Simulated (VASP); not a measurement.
**ErCuTe2 under changes of volume**

One of the cells (28.728 Å³/atom); the others are scaled copies at fixed shape and fractional positions:

```
Er Te Cu
1.0
     4.38343    0.00000    0.00000
    -2.19171    3.79616    0.00000
     0.00000    0.00000    6.90569
Er Te Cu
1 2 1
Cartesian
  0.0000 0.0000 0.0793
  0.0000 2.5308 5.0977
  2.1917 1.2654 1.7527
  2.1917 1.2654 4.4095
```

The cell comes from a database or a generator and needn't be the stable form of this composition.

```yaml
Program: VASP 6.6.1
Functional: PBE
Potentials_or_basis: VASP PAW PBE potentials, release 64 (Er, Te, Cu)
Cutoff: 520 eV
k_mesh: 7 × 7 × 4
Occupations: fermi-dirac, width 0.05 eV
Spin: collinear spin, ferromagnetic start
Starting_moments: "[3.0, 0.0, 0.0, 0.6] μB"
```

```tsv
volume (Å³/atom)	energy over the lowest point (meV/atom)	pressure (GPa)	moment (μB per cell)	largest force (eV/Å)
26.475	30.43	4.7	2.69	0.500
27.038	?	?	?	?
27.601	6.95	2.1	2.68	0.344
28.728	0.00	0.1	2.71	0.206
29.291	26.17	-0.8	2.64	0.245
29.855	37.41	-1.7	2.67	0.181
```

Question: What does the run at 27.038 Å³/atom give?

Answer: Energy over the lowest point 16.39 meV/atom; pressure 3.3 GPa; moment 2.68 μB per cell; largest force 0.419 eV/Å.

The energies don't lie on one smooth curve, so no fit is given. The run at 28.728 Å³/atom lies farthest off, from a change of basis, grid or state.

Energies are extrapolated to zero smearing.

Caveats: the magnetic or orbital state may not be the lowest; a cell with one magnetic atom can't hold antiferromagnetic order, which such compounds often take; without U or exact exchange the f levels are misplaced, which can close gaps and shift moments and volumes.

Cost: 6 timed runs behind this (PBE equation of state; inputs of 4 atoms) needed 12 to 41 min of wall time each (median 16 min), on one MPI rank of AMD EPYC 7R13 (Zen 3). Launch command: `mpirun -np 1 vasp_std > vasp.out`. The hosts were shared with other jobs, which can slow a run.
